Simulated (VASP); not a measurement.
MoPd:

```
Pd Mo
1.0
     2.79390    0.00000    0.00000
    -1.39695    2.41958    0.00000
     0.00000    0.00000    4.56637
Pd Mo
1 1
Direct
  0.33333 0.66667 0.00000
  0.66667 0.33333 0.50000
```

The cell comes from a database or a generator and needn't be the stable form of this composition.

- Program: VASP 6.6.1
- Task: relaxation of cell and atoms
- Functional: PBEsol
- Potentials or basis: VASP PAW PBE potentials, release 64 (Pd, Mo_sv)
- Cutoff: 600 eV
- k mesh: 10 × 10 × 6
- Occupations: fermi-dirac, width 0.05 eV
- Spin: no spin polarisation

At the start: pressure -10.5 GPa; volume 15.43 Å³/atom.

Where does the relaxation end?

Over 9 steps the energy falls by 24.2 meV/atom and the volume is 14.74 Å³/atom (-4.5 %); space group P-6m2 (No. 187, to 0.05 Å).

The path:
| step | energy change (eV) | largest force (eV/Å) | pressure (GPa) | volume (Å³) |
| --- | --- | --- | --- | --- |
| 1 | 0.0000 | 0.0000 | -10.48 | 30.87 |
| 2 | 0.2303 | 0.0000 | 33.87 | 26.57 |
| 3 | -0.0480 | 0.0000 | -0.40 | 29.53 |
| 4 | -0.0481 | 0.0000 | 0.00 | 29.48 |
| 5 | -0.0481 | 0.0000 | 0.26 | 29.45 |
| 6 | -0.0483 | 0.0000 | 0.17 | 29.46 |
| 7 | -0.0483 | 0.0000 | 0.18 | 29.46 |
| 8 | -0.0483 | 0.0000 | -0.29 | 29.52 |
| 9 | -0.0483 | 0.0000 | 0.04 | 29.48 |

Final structure:
```
Pd Mo
1.0
     2.74584    0.00000    0.00000
    -1.37292    2.37796    0.00000
     0.00000    0.00000    4.51508
Pd Mo
1 1
Direct
  0.33333 0.66667 0.00000
  0.66667 0.33333 0.50000
```

Caveat: the PAW data sets were made with another functional, which shifts forces and pressure a little.

The PBEsol cell relaxation behind this (2 atoms in its input) took 2 min of wall time on one MPI rank of Intel Xeon Platinum 8559C (Emerald Rapids). Launch command: `mpirun -np 1 vasp_std > vasp.out`. The host was shared with other jobs.
